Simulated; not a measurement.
**TiMo: straining the crystal, a stretch of c alone**

An exercise on one series of results from a longer session: the logs are not shown, and one member is left open.

Method: DFT PBE, scalar-relativistic, plane waves, PAW.

2 further runs of the same task are left out: 2 set aside as unsound or not needed.

**The system as given**

The structure is orthorhombic, space group Cmmm (No. 65). The conventional cell has a = 3.184 Å, b = 4.663 Å, c = 4.299 Å, α = 90.00°, β = 90.00°, γ = 90.00°. Around Ti (site symmetry mmm) lie 4 Mo at 2.67 Å and 4 Ti at 2.82 Å. Around Mo (site symmetry mmm) lie 4 Ti at 2.67 Å and 4 Mo at 2.82 Å.

As a file:

```cif
data_structure
_symmetry_space_group_name_H-M 'Cmmm'
_symmetry_Int_Tables_number 65
_cell_length_a 3.1841
_cell_length_b 4.6631
_cell_length_c 4.2990
_cell_angle_alpha 90.000
_cell_angle_beta 90.000
_cell_angle_gamma 90.000
_cell_volume 63.83
loop_
_atom_site_label
_atom_site_type_symbol
_atom_site_symmetry_multiplicity
_atom_site_Wyckoff_symbol
_atom_site_fract_x
_atom_site_fract_y
_atom_site_fract_z
_atom_site_occupancy
Ti1 Ti 2 c 0.50000 0.00000 0.50000 1
Mo1 Mo 2 a 0.00000 0.00000 0.00000 1
```

It goes back to an entry of the Materials Project, which need not be the stable form.

The first run:

Input file input.yaml:

```yaml
crystal:
  lattice:
    - [3.1840811199, 0.0, 0.0]
    - [0.0, 4.6630651583, 0.0]
    - [0.0, 0.0, 4.2990091405]
  atoms:
    - { symbol: Ti, position: [0.5, 0.0, 0.5] }
    - { symbol: Ti, position: [0.0, 0.5, 0.5] }
    - { symbol: Mo, position: [0.0, 0.0, 0.0] }
    - { symbol: Mo, position: [0.5, 0.5, 0.0] }
basis:
  ecutwfc: 420
kpoints:
  mp_grid: { grid: [14, 10, 10] }
hamiltonian:
  xc: pbe
scf:
  occupations: { method: gaussian, width: 0.1 }
output:
  forces: true
  stress: true
  eigenvalues: true
```

Among the steps run: Reference cell for the strains; The cell strained by -1.5 %; At +1.5 %; The cell strained by -3.0 %; The cell strained by +3.0 %; The cell strained by -4.5 %; At +4.5 %.

One table of the session follows, with a row left open; its other results are not shown here.

Lengths are those of the vectors of the cell that was run; stresses in GPa:

| strain (%) | ΔE (meV/atom) | c (Å) |
| --- | --- | --- |
| -4.5 | 27.3 | 4.106 |
| -3.0 | 11.6 | 4.170 |
| -1.5 | ? | ? |
| +0.0 | 0.0 | 4.299 |
| +1.5 | 2.8 | 4.363 |
| +3.0 | 10.7 | 4.428 |
| +4.5 | 23.0 | 4.492 |

**Question.** Estimate the row for strain (%) = -1.5.

Worked estimate for «ΔE (meV/atom)». A straight line through the neighbours (-3.0, 11.6) and (0.0, 0.0) gives 11.6 + (0.0 − 11.6) × (-1.5 + 3.0) / (0.0 + 3.0) = 5.8; a parabola fitted to 4 rows on both sides gives 2.7.

The run gave: ΔE (meV/atom): 2.7; c (Å): 4.235. In «ΔE (meV/atom)» the line misses by +3.1 and the parabola by 0.0.

ΔE is over the unstrained cell. Stress in GPa, positive in compression, on the Cartesian axes of the input. 

Wall-clock times: PBE single point (7 runs, 4 atoms), 19 to 54 s each on one thread (processor not recorded); PBE cell relaxation (2 atoms), 69 s on one thread of Arm Neoverse V2. Launch command of the longest: `dft run input.yaml --threads 1 --pin off --max-ram 2560MiB --backend cpu --events-out ev --progress --plain --runs-dir out`. Each time covers all that its run computed. Some hosts were shared, and the program was a development build.
